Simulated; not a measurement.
## AlAu: the effect of target pressure

Crystal: AlAu.

```
Au Al
1.0
     3.22394    0.00000    0.00000
     0.00000    3.22394    0.00000
     0.00000    0.00000    3.22394
Au Al
1 1
Cartesian
  1.6120 1.6120 1.6120
  0.0000 0.0000 0.0000
```

The cell comes from a database or a generator and needn't be the stable form of this composition.

Alike in all runs:

| Item | Value |
| --- | --- |
| Program | unnamed code |
| Task | relaxation of cell and atoms |
| Functional | PBEsol |
| Potentials or basis | built-in PAW |
| Cutoff | 420 eV (not typed: the program's choice for these potentials) |
| k mesh | 8 × 8 × 8 |
| Occupations | fermi-dirac, width 0.05 eV |
| Spin | no spin polarisation |

Each run relaxes the cell or the atoms first.

```tsv
target pressure	relaxed volume (Å³/atom)
0 GPa	16.02
2 GPa	?
5 GPa	15.46
10 GPa	15.00
20 GPa	14.28
30 GPa	13.73
```

Task: What does the run with target pressure 2 GPa give?

Result: Relaxed volume 15.78 Å³/atom.

Worked out: In Murnaghan's law V^(-B') rises as a straight line in P. The other rows fit best with B' = 5.1, V0 = 16.02 Å³/atom and B0 = 128 GPa, which gives 15.78 Å³/atom at 2 GPa, against the run's 15.78.

Caveats: the plane-wave basis is chosen anew once the cell has moved, so the energies of steps on either side of that aren't comparable; the PAW data sets come from PBE, with cores solved anew for the run's functional, which leaves a small shift of forces and pressure; the volume moved by over 15 % (some runs).

Time and hardware: 6 timed runs behind this (PBEsol cell relaxation; inputs of 2 atoms) needed 3.8 to 4.6 s of wall time each (median 4.5 s), on 2 threads of Arm Neoverse V1. Launch command: `dft run input.yaml --threads 2 --pin off --max-ram 5632MiB --backend cpu --events-out ev --progress --plain --runs-dir out`. The hosts were shared, so the times are rough. The program was a development build.
